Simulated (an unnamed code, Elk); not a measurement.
**KF: Kohn–Sham core eigenvalues**

```
CELL_PARAMETERS angstrom
3.25895 0.00000 0.00000
0.00000 3.25895 0.00000
0.00000 0.00000 3.25895
ATOMIC_POSITIONS crystal
K 0.00000 0.00000 0.00000
F 0.50000 0.50000 0.50000
```

Atoms are numbered in the order listed.

Structure from Materials Project entry mp-8454 (possibly hypothetical), not relaxed further.

Level of theory: Elk 11.2.3 with local patches, DFT, PBE, all-electron APW+lo, Dirac cores, scalar-relativistic bands.

Sampling and basis: a Γ-centred 7×7×7 k mesh, Fermi–Dirac smearing of 0.0136 eV, R·Kmax = 8 on the mean sphere radius, lmax = 10, no spin polarisation; local orbitals for empty d or f shells were added to the species files; the unnamed code's LAPW agrees with Elk's plain run of this crystal within 0.15 eV in the gap (where the two part, Elk's levels and gaps are left out).

Levels are Kohn–Sham eigenvalues in eV below the valence-band top. Cores are solved by the Dirac equation on point nuclei, without Breit or QED terms; the bands are scalar-relativistic. These are initial-state values: measured binding energies are usually larger (except deep s levels of the heaviest atoms), while splittings and shifts carry over better.

K1 (sphere radius 2.40 bohr, 17.61 e inside): 1s 3513.2, 2s 344.73, 2p1/2 273.37, 2p3/2 270.47
F2 (sphere radius 2.00 bohr, 8.99 e inside): 1s 650.70

What are the spin–orbit splittings of the core shells of K1?

2p 2.9 eV.

Wall-clock with 2 atoms in the input: unnamed code, 6.6 s on one thread (processor not recorded). Time covers all that its run computed. The unnamed code was a development build.
